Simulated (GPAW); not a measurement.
Crystal: Y.

```
CELL_PARAMETERS angstrom
3.64740 0.00000 0.00000
-1.82370 3.15874 0.00000
0.00000 0.00000 5.73060
ATOMIC_POSITIONS crystal
Y 0.66667 0.33333 0.75000
Y 0.33333 0.66667 0.25000
```

```yaml
Program: GPAW 26.7.0
Task: relaxation of cell and atoms
Functional: BLYP
Potentials_or_basis: PAW data sets generated in the run's folder for this functional
Cutoff: 600 eV
Basis: pw
k_mesh: 6 × 6 × 4
Occupations: fermi-dirac, width 0.05 eV
Spin: no spin polarisation
```

At the start: pressure 0.9 GPa; volume 33.01 Å³/atom.

How do energy, volume and symmetry change on relaxing?

Over 14 steps the energy falls by 3.9 meV/atom and the volume is 33.75 Å³/atom (+2.2 %); space group P6_3/mmc (No. 194, to 0.05 Å).

Step by step:
| step | energy change (eV) | largest force (eV/Å) | pressure (GPa) | volume (Å³) |
| --- | --- | --- | --- | --- |
| 1 | 0.0000 | 0.0000 | 0.88 | 66.02 |
| 2 | -0.0013 | 0.0000 | 0.76 | 66.20 |
| 3 | -0.0034 | 0.0000 | 0.55 | 66.54 |
| 4 | -0.0055 | 0.0000 | 0.28 | 66.99 |
| 5 | -0.0070 | 0.0000 | -0.02 | 67.50 |
| 6 | -0.0075 | 0.0000 | -0.28 | 67.94 |
| 7 | -0.0075 | 0.0001 | -0.27 | 67.93 |
| 8 | -0.0076 | 0.0000 | -0.25 | 67.90 |
| 9 | -0.0076 | 0.0000 | -0.23 | 67.86 |
| 10 | -0.0077 | 0.0000 | -0.20 | 67.80 |
| 11 | -0.0077 | 0.0000 | -0.16 | 67.74 |
| 12 | -0.0078 | 0.0000 | -0.11 | 67.66 |
| 13 | -0.0078 | 0.0000 | -0.07 | 67.58 |
| 14 | -0.0078 | 0.0000 | -0.01 | 67.49 |

Final structure:
```
Y
1.0
     3.69180    0.00000    0.00000
    -1.84590    3.19719    0.00000
     0.00000    0.00000    5.71801
Y
2
Direct
  0.66667 0.33333 0.75000
  0.33333 0.66667 0.25000
```

Caveat: the real-space grid changes only in steps as the cell moves.

Timing: the BLYP cell relaxation behind this (2 atoms in its input) took 3.1 min of wall time on one thread of Intel Xeon 6975P-C (Granite Rapids). The host was shared with other jobs.
